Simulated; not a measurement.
**How far is PAW off for TlF?**

```
CELL_PARAMETERS angstrom
0.00000 2.74750 3.04000
2.59000 0.00000 3.04000
2.59000 2.74750 0.00000
ATOMIC_POSITIONS crystal
Tl 0.00000 0.00000 0.00000
F 0.50000 0.50000 0.50000
```

Atoms are numbered in the order listed.

The cell comes from COD entry 1010462, which wasn't checked; take it as a given geometry. It is an old determination, and later ones may differ.

No spin–orbit coupling, which matters for the heavy atoms here.

Methods: DFT, PBE, PAW with the program's default frozen-core files, scalar-relativistic; DFT, PBE, all-electron PAW with datasets made for the crystal, scalar-relativistic; DFT, PBE, all-electron LAPW, scalar-relativistic.

For PAW: a Γ-centred 9×9×9 k mesh, Fermi–Dirac smearing of 0.01 eV, cutoff 420 eV, no spin polarisation. The crystal-made all-electron datasets (AE datasets) take a cutoff of 260 eV at this cell. LAPW targets a basis error of 1 meV/atom. The runs share mesh, smearing and spin set-up. Plane-wave (PAW) pressures include the program's estimate of the Pulay term.

Stress and pressure are positive in compression.

No spin–orbit coupling: at heavy atoms the gradients can be off by tens of per cent for that reason.

Levels count from the top of the valence band.

```json
{"quantity": "pressure (GPa)", "PAW": "3.81", "AE datasets": "3.80", "LAPW": "3.80"}
{"quantity": "stress xx (GPa)", "PAW": "7.79", "AE datasets": "7.77", "LAPW": "7.77"}
{"quantity": "stress yy (GPa)", "PAW": "3.52", "AE datasets": "3.51", "LAPW": "3.51"}
{"quantity": "stress zz (GPa)", "PAW": "0.11", "AE datasets": "0.12", "LAPW": "0.12"}
{"quantity": "band gap (eV)", "PAW": "1.931", "AE datasets": "1.930", "LAPW": "1.930"}
{"quantity": "highest filled level at Γ (eV)", "PAW": "-2.607", "AE datasets": "-2.606", "LAPW": "-2.606"}
{"quantity": "lowest empty level at Γ (eV)", "PAW": "8.647", "AE datasets": "8.651", "LAPW": "8.650"}
{"quantity": "highest filled level at T (eV)", "PAW": "-2.312", "AE datasets": "-2.312", "LAPW": "-2.312"}
{"quantity": "lowest empty level at T (eV)", "PAW": "4.574", "AE datasets": "4.574", "LAPW": "4.574"}
{"quantity": "highest filled level at G0 (eV)", "PAW": "-1.475", "AE datasets": "-1.475", "LAPW": "-1.475"}
{"quantity": "lowest empty level at G0 (eV)", "PAW": "4.958", "AE datasets": "4.959", "LAPW": "4.958"}
{"quantity": "field gradient Vzz at F2 (10²¹ V/m²)", "PAW": "-0.17", "AE datasets": "-0.17", "LAPW": "–"}
```

PAW's pressure differs from the LAPW value by about 0.01 GPa or less. Datasets made for the crystal and LAPW share parts of one code, so their agreement isn't an independent check.

Run times: 3 timed runs behind this (inputs of 2 atoms) needed 29 to 46 s of wall time each, on one thread (processor not recorded). The program was a development build.
